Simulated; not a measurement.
**Several inputs for K3HS2O8**

Cell: a computed structure from the Materials Project (it need not be an observed phase).

Space group C2/m (No. 12); a = 9.7549, b = 5.8372, c = 7.8040 Å, β = 110.11°.

```
site  Wyckoff  site symmetry       x       y       z
  K1       4i              m  0.2028  0.0000  0.6119
  K3       2a            2/m  0.0000  0.0000  0.0000
   H       2b            2/m  0.5000  0.0000  0.0000
   S       4i              m  0.4203  0.0000  0.2326
  O7       8j              1  0.4930  0.7898  0.7002
  O9       4i              m  0.7177  0.0000  0.7286
 O13       4i              m  0.3813  0.0000  0.0212
```

One atom of each set is listed; the run and its k-mesh use a cell of 14 atoms with edges of 5.68, 5.68, 7.80 Å.

Reference run. Level of theory: DFT, PBE, plane waves and PAW, scalar-relativistic, 420 eV cutoff, Γ-centred 4×4×3 k-points, Fermi–Dirac smearing 0.02 eV.

It gives V_zz (10²¹ V/m²) O13 13.41 (η 0.63), S 3.04 (η 0.05), K3 -1.94 (η 0.44), among others. Each of these runs changes the input as listed (caps on SCF iterations aside):

A. kpoints.mp_grid.grid: [4, 4, 3] → [4, 3, 4]
B. basis.ecutrho_ratio: not typed → 1

Task: Which of these changes matter for the gradients?

Result: 

| run | O13 V_zz (η) | S V_zz (η) | K3 V_zz (η) | largest change of a gradient tensor, all atoms | note |
| --- | --- | --- | --- | --- | --- |
| A | 13.41 (0.63) | 3.04 (0.05) | -1.94 (0.44) | 0.00 | converged; the mesh lowers the symmetry |
| B | 11.87 (0.62) | 3.08 (0.07) | -2.04 (0.44) | 1.57 | converged; cutoff below the recommended one |

Run B moves them most, on O13 (V_zz from 13.41 to 11.87); against its own size the tensor moves most on H among sites above 0.3 (by 0.26, V_zz from -0.33 to 0.50). Run A holds a mesh that breaks the symmetry, which doesn't reach the result here. Run B holds a density cutoff far too low, so its numbers aren't properties of the crystal.

On the reference run: The largest force is 0.3 eV/Å, so the atoms aren't at the calculated equilibrium and relaxing them would move these values.

Time and hardware: 3 timed runs behind this (inputs of 14 atoms) took 19 to 29 s of wall time each, on one thread of Arm Neoverse V1. Launch command: `dft run input.yaml --threads 1 --pin off --max-ram 2560MiB --backend cpu --events-out ev --progress --plain --runs-dir out`. The hosts were shared, so the times are rough. The program was a development build.
